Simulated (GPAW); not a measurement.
Crystal: TiPd.

```xyz
2
Lattice="3.1800 0.0000 0.0000 0.0000 3.1800 0.0000 0.0000 0.0000 3.1800" Properties=species:S:1:pos:R:3 pbc="T T T"
Pd    0.0000    0.0000    0.0000
Ti    1.5900    1.5900    1.5900
```

```yaml
Program: GPAW 26.7.0
Task: relaxation of cell and atoms
Functional: PBEsol
Dispersion: D3(BJ)+ATM
Potentials_or_basis: PAW data sets generated in the run's folder for this functional
Cutoff: 600 eV
Basis: pw
k_mesh: 8 × 8 × 8
Occupations: fermi-dirac, width 0.05 eV
Spin: no spin polarisation
```

At the start: pressure -11.4 GPa; volume 16.08 Å³/atom.

Q: How do energy, volume and symmetry change on relaxing?

A: Over 4 steps the energy falls by 38.8 meV/atom and the volume is 14.97 Å³/atom (-6.9 %); space group Pm-3m (No. 221, to 0.05 Å).

The path:
```csv
step,energy change (eV),largest force (eV/Å),pressure (GPa),volume (Å³)
1,0.0000,0.0000,-11.38,32.16
2,-0.0447,0.0000,-7.93,31.38
3,-0.0768,0.0000,0.88,29.79
4,-0.0776,0.0000,-0.05,29.94
```

Final structure:
```xyz
2
Lattice="3.1050 0.0000 0.0000 0.0000 3.1050 0.0000 0.0000 0.0000 3.1050" Properties=species:S:1:pos:R:3 pbc="T T T"
Pd    0.0000    0.0000    0.0000
Ti    1.5525    1.5525    1.5525
```

Caveat: the real-space grid changes only in steps as the cell moves; pairwise dispersion overbinds metals, which lowers pressure and volume.

Run time: the GPAW run behind this (2 atoms in its input) took 2.3 min of wall time on one thread of Arm Neoverse N1. The host was shared with other jobs.
